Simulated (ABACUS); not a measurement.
Crystal: SbAs.

```xyz
2
Lattice="2.0327 1.1736 3.7166 -2.0327 1.1736 3.7166 0.0000 -2.3472 3.7166" Properties=species:S:1:pos:R:3 pbc="T T T"
Sb    0.0000    0.0000    8.5954
As    0.0000    0.0000    2.5544
```

The cell is a database's computed one.

| Quantity | Value |
| --- | --- |
| Program | ABACUS 3.10.1 |
| Task | single point |
| Functional | PBE |
| Potentials or basis | PseudoDojo NC SR 0.4.1 PBE standard |
| Cutoff | 1361 eV |
| Density cutoff | 5442 eV |
| Basis | DZP LCAO (the cutoffs set its grid) |
| k mesh | 8 × 8 × 8 |
| Occupations | fermi-dirac, width 0.05 eV |
| Spin | no spin polarisation |

On this cell: pressure 2.3 GPa; largest force 0.374 eV/Å; band gap on the k mesh none (metal or under the smearing width).

The same run follows on a disturbed copy (atoms moved at random, drawn with an rms of 0.05 Å):

```xyz
2
Lattice="2.0327 1.1736 3.7166 -2.0327 1.1736 3.7166 0.0000 -2.3472 3.7166" Properties=species:S:1:pos:R:3 pbc="T T T"
Sb    0.0511   -0.0581    8.5729
As   -0.0178    0.0026    2.5541
```

Question: What does the disturbed cell give?

Answer: The energy (extrapolated to zero smearing) moves by +6.2 meV/atom; pressure 2.1 GPa; largest force 0.516 eV/Å; band gap on the k mesh none (metal or under the smearing width).

Forces on the atoms (eV/Å):
```
Sb  -0.336  0.263 -0.291
As   0.336 -0.263  0.291
```

Stress tensor (GPa, compression positive):
```
 3.12 -0.73  1.44
-0.73  2.04 -1.16
 1.44 -1.16  0.99
```

Caveats: the atomic orbitals were generated for these runs and aren't a published set; the basis of atomic orbitals isn't converged, which shifts pressures, moduli and gaps.

Timing: of two timed runs behind this (PBE single point; inputs of 2 atoms), the shorter took 7.2 s of wall time and the longer 10 s, on 4 MPI ranks of AMD EPYC 7B13 (Zen 3). Launch command: `OMP_NUM_THREADS=1 mpirun -np 4 abacus > log`. The hosts were shared with other jobs.
